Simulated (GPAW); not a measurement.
Sn:

```
Sn
1.0
    -2.94014    2.94014    1.59930
     2.94014   -2.94014    1.59930
     2.94014    2.94014   -1.59930
Sn
2
Direct
  0.00000 0.00000 0.00000
  0.75000 0.25000 0.50000
```

* Program: GPAW 26.7.0
* Task: relaxation of cell and atoms
* Functional: rSCAN
* Dispersion: D4
* Potentials or basis: GPAW PAW data sets (gpaw-data 1.2.1)
* Cutoff: 600 eV
* Basis: pw
* k mesh: 7 × 7 × 7
* Occupations: fermi-dirac, width 0.05 eV
* Spin: no spin polarisation

At the start: pressure -1.2 GPa; volume 27.65 Å³/atom.

**Question.** How do energy, volume and symmetry change on relaxing?

**Answer.** Over 6 steps the energy falls by 3.5 meV/atom and the volume is 27.05 Å³/atom (-2.2 %); space group I4_1/amd (No. 141, to 0.05 Å).

The path:
| step | energy change (eV) | largest force (eV/Å) | pressure (GPa) | volume (Å³) |
| --- | --- | --- | --- | --- |
| 1 | 0.0000 | 0.0000 | -1.22 | 55.30 |
| 2 | -0.0021 | 0.0000 | -0.99 | 55.05 |
| 3 | -0.0065 | 0.0000 | 0.17 | 53.88 |
| 4 | -0.0066 | 0.0000 | 0.11 | 53.94 |
| 5 | -0.0069 | 0.0000 | -0.05 | 54.10 |
| 6 | -0.0070 | 0.0000 | -0.05 | 54.11 |

Final structure:
```cif
data_structure
_symmetry_space_group_name_H-M 'P 1'
_symmetry_Int_Tables_number 1
_cell_length_a 4.4089
_cell_length_b 4.4089
_cell_length_c 4.4089
_cell_angle_alpha 97.606
_cell_angle_beta 97.606
_cell_angle_gamma 137.330
_cell_volume 54.11
loop_
_atom_site_label
_atom_site_type_symbol
_atom_site_fract_x
_atom_site_fract_y
_atom_site_fract_z
_atom_site_occupancy
Sn1 Sn 0.00000 0.00000 0.00000 1
Sn2 Sn 0.75000 0.25000 0.50000 1
```

Caveat: the real-space grid changes only in steps as the cell moves; the PAW data sets were made with another functional, which shifts forces and pressure a little; pairwise dispersion overbinds metals, which lowers pressure and volume.

Time and hardware: the rSCAN+D4 cell relaxation behind this (2 atoms in its input) took 16 min of wall time on one thread of Intel Xeon Platinum 8259CL (Skylake/Cascade Lake). The host was shared, so the time is rough.
